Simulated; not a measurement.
# HgPd: all-electron results

```
CELL_PARAMETERS angstrom
3.02995 0.00000 0.00000
0.00000 3.02995 0.00000
0.00000 0.00000 3.69200
ATOMIC_POSITIONS crystal
Hg 0.00000 0.00000 0.00000
Pd 0.50000 0.50000 0.50000
```

Atom numbers follow the list: Hg1, Pd2.

The geometry is COD entry 1537801, unchecked; take it as a test cell.

Spin polarisation is left out, and whether a magnetic state lies lower isn't shown here.

Spin–orbit coupling is left out, though it moves levels of the heavy atoms by tenths of an eV or more.

All numbers are computed: DFT, PBE, all-electron LAPW, scalar-relativistic; DFT, PBE, PAW with the program's default frozen-core files, scalar-relativistic.

For LAPW: a Γ-centred 11×11×9 k mesh, Fermi–Dirac smearing of 0.05 eV, basis error target 0.5 meV/atom, no spin polarisation. PAW takes a cutoff of 420 eV at this cell. The runs share mesh, smearing and spin set-up. Values come from LAPW unless marked.

| Quantity | Value |
| --- | --- |
| Bader charges (from the PAW run) | Hg1 +0.09, Pd2 -0.09 e |
| Band gap | none: bands cross the Fermi level, a metal |
| Löwdin charges (with 0.85 e of the cell spilling out of the atomic basis, so their sizes and signs hang on that basis) | Hg1 0.46, Pd2 0.39 e |
| Stress xx, yy, zz (compression positive) | 7.98, 7.98, 8.74 GPa |
| Volume per atom | 16.95 Å³ |

Problem. Predict this quantity. Pressure at this cell.

Solution. 8.23 GPa.

Problem. Give the computed value. Density of states at the Fermi level (0.2 eV bin).

Solution. 0.49 states/eV per cell.

Of two timed runs behind this (inputs of 2 atoms), the shorter needed 16 s of wall time and the longer 94 s, on one thread (processor not recorded). Launch command: `dft run input.yaml --threads 1 --pin off --max-ram 2048MiB --backend cpu --events-out ev --progress --plain --runs-dir out`. The program was a development build.
